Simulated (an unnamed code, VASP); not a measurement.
## HgS: VASP beside the unnamed code

```xyz
2
Lattice="0.0000 3.0920 2.6282 3.0920 0.0000 2.6282 3.0920 3.0920 0.0000" Properties=species:S:1:pos:R:3 pbc="T T T"
Hg    0.0000    0.0000    0.0000
S     4.6381    4.6381    3.9424
```

Alike in both runs: task single point; functional PBEsol; k mesh 16 × 16 × 16; occupations gaussian, width 0.15 eV; no spin polarisation.

```csv
,VASP,unnamed code
version,VASP 6.6.1,unnamed code
potentials or method,"VASP PAW PBE potentials, release 64 (Hg, S)","scalar-relativistic, plane waves, PAW"
plane-wave cutoff (eV),520,420
valence electrons in the cell,18,26
```

VASP gave:

```
gap on the k mesh at the Fermi level (eV)       : none
pressure (GPa)                                  : 0.2
largest component of the traceless stress (GPa) : 1.31
```

Question: Estimate the unnamed code's values.

Answer: gap on the k mesh at the Fermi level (eV): none; pressure (GPa): -0.2; largest component of the traceless stress (GPa): 1.36.

A gap of «none» marks a metal or a gap that the smearing closes. The two sets of potentials don't hold the same shells in valence.

Caveats: the PAW data sets were made with another functional, which shifts forces and pressure a little (VASP). The runs have no spin-orbit coupling, so splittings on Hg are missing.

How long it took:

- unnamed code: 18 s of wall time on 1 thread (processor not recorded), started by `dft run input.yaml --threads 1 --pin off --max-ram 1228MiB --backend cpu --events-out ev --progress --plain --runs-dir out`.

Each time is that of a single run on a shared host, so it is rough. A run may also have computed things that aren't shown. The unnamed code was a development build.
